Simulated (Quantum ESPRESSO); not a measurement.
**NaTiO2: projected density of states with PBEsol+U**

Crystal: NaTiO2.

```
Ti Na O
1.0
     1.50659    0.86983    5.39905
    -1.50659    0.86983    5.39905
     0.00000   -1.73966    5.39905
Ti Na O
1 1 2
Direct
  0.50000 0.50000 0.50000
  0.00000 0.00000 0.00000
  0.23620 0.23620 0.23620
  0.76380 0.76380 0.76380
```

The cell comes from a database or a generator and needn't be the stable form of this composition.

```json
{
  "Program": "Quantum ESPRESSO 7.5",
  "Task": "projected density of states",
  "Functional": "PBEsol",
  "Potentials or basis": "GBRV 1.5 PBEsol",
  "Cutoff": "612 eV",
  "Density cutoff": "4898 eV",
  "k mesh": "8 × 8 × 8",
  "Occupations": "fermi-dirac, width 0.05 eV",
  "Spin": "no spin polarisation",
  "Hubbard terms": "Ti d U = 1 eV",
  "Hubbard projectors": "ortho-atomic",
  "Mixing beta": "0.3",
  "Most SCF iterations": "120",
  "SCF threshold": "8e-10 Ry",
  "Dos occupations": "tetrahedra_opt"
}
```

| Property | Result |
| --- | --- |
| Pressure | -2.7 GPa |
| Largest force | 0.020 eV/Å |
| Band gap on the k mesh | none (metal or under the smearing width) |
| Loewdin charges | Ti +1.33; Na +0.71; O -0.93 e |

Forces in eV/Å, atoms in the order of the input:
```
Ti   0.000  0.000  0.000
Na   0.000  0.000  0.000
O    0.000  0.000 -0.020
O    0.000  0.000  0.020
```

Stress tensor (GPa, compression positive):
```
-5.01  0.00  0.00
 0.00 -5.01  0.00
 0.00  0.00  1.98
```

Levels at points of the mesh, in eV from the Fermi level:
| k point | band 14 | band 15 | band 16 | band 17 | band 18 | band 19 | band 20 | band 21 |
| --- | --- | --- | --- | --- | --- | --- | --- | --- |
| (0.00, 0.00, 0.00) | -4.27 | -3.81 | -3.81 | 0.19 | 0.19 | 0.81 | 1.86 | 3.03 |
| (0.00, 0.00, -0.50) | -5.72 | -5.03 | -4.63 | -0.45 | 1.47 | 1.51 | 3.13 | 3.35 |
| (0.00, -0.50, -0.50) | -5.60 | -4.78 | -4.63 | -0.72 | 1.47 | 1.53 | 3.33 | 3.37 |
| (-0.50, -0.50, -0.50) | -5.53 | -3.89 | -3.89 | 0.21 | 0.21 | 0.86 | 3.08 | 3.08 |

States per cell in windows of 1 eV (zero at the Fermi level; states under -8 eV left out):
```tsv
from (eV)	total	Ti#1 d wfc4	O#3 p wfc2	O#4 p wfc2	Na#2 s wfc3	Ti#1 s wfc3	O#3 s wfc1
-8.0	1.50	0.21	0.55	0.55	0.06	0.11	0.01
-7.0	2.88	0.35	1.15	1.15	0.06	0.08	0.01
-6.0	4.09	0.58	1.68	1.68	0.02	0.03	0.01
-5.0	3.31	0.11	1.55	1.55	0.02	0.01	0.01
-4.0	0.08	0.00	0.04	0.04	0.00	0.00	0.00
-3.0	0.00	0.00	0.00	0.00	0.00	0.00	0.00
-2.0	0.00	0.00	0.00	0.00	0.00	0.00	0.00
-1.0	0.90	0.75	0.05	0.05	0.01	0.01	0.00
0.0	2.45	2.13	0.12	0.12	0.01	0.01	0.00
1.0	2.08	1.89	0.08	0.08	0.01	0.00	0.00
2.0	1.56	1.00	0.10	0.10	0.20	0.01	0.06
3.0	2.60	1.86	0.25	0.25	0.08	0.02	0.04
4.0	0.40	0.05	0.04	0.04	0.17	0.03	0.02
5.0	0.89	0.07	0.05	0.05	0.36	0.08	0.02
6.0	0.85	0.03	0.03	0.03	0.18	0.14	0.01
7.0	1.51	0.03	0.04	0.04	0.24	0.23	0.01
```

Eigenvalues of the final occupation matrices:
```csv
site,spin,trace,eigenvalues
Ti 1 3d,each,1.13,0.20 0.20 0.24 0.24 0.24
```

Wall time 2.8 min on 2 MPI ranks on Arm Neoverse V2 (shared host), peak memory 0.34 GiB a rank.

Caveat: an odd number of electrons without spin polarisation forces a metal; a magnetic or distorted state may lie lower; U without spin polarisation on a metal has little footing.
